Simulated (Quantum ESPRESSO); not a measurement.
# ZrPbO3: changing the choice of potentials or basis

```
CELL_PARAMETERS angstrom
4.20893 0.00000 0.00000
0.00000 4.20893 0.00000
0.00000 0.00000 4.20893
ATOMIC_POSITIONS crystal
Pb 0.50000 0.50000 0.50000
Zr 0.00000 0.00000 0.00000
O 0.00000 0.50000 0.00000
O 0.00000 0.00000 0.50000
O 0.50000 0.00000 0.00000
```

The cell is a database's computed one, not the measured one.

Kept alike: task band structure; functional PBEsol; k mesh 6 × 6 × 6; occupations fermi-dirac, width 0.05 eV; no spin polarisation. Program: Quantum ESPRESSO. Cutoffs run from 1143 to 1252 eV. The mesh is that of the run's cell of 5 atoms. No spin-orbit coupling.

| choice of potentials or basis | band gap (eV) |
| --- | --- |
| PseudoDojo 0.4 SR PBEsol stringent | 2.203 |
| PseudoDojo 0.4.1 SR PBEsol standard | 2.199 |

Spin-orbit coupling, left out here, moves the band edges of heavy atoms and can close or invert small gaps. Runs of this series that gave no sound value for these columns are left out. Gaps are the smaller of the mesh's and the band path's.

Problem. What does the choice of potentials or basis change here?

Solution. The band gap runs from 2.199 (PseudoDojo 0.4.1 SR PBEsol standard) to 2.203 eV (PseudoDojo 0.4 SR PBEsol stringent).

Run times: of two timed runs behind this (PBEsol band structure; inputs of 5 atoms), the shorter took 2.1 min of wall time and the longer 2.6 min, on 2 MPI ranks of Intel Xeon Platinum 8259CL (Skylake/Cascade Lake). The hosts were shared, so the times are rough. The version of Quantum ESPRESSO was 7.5.
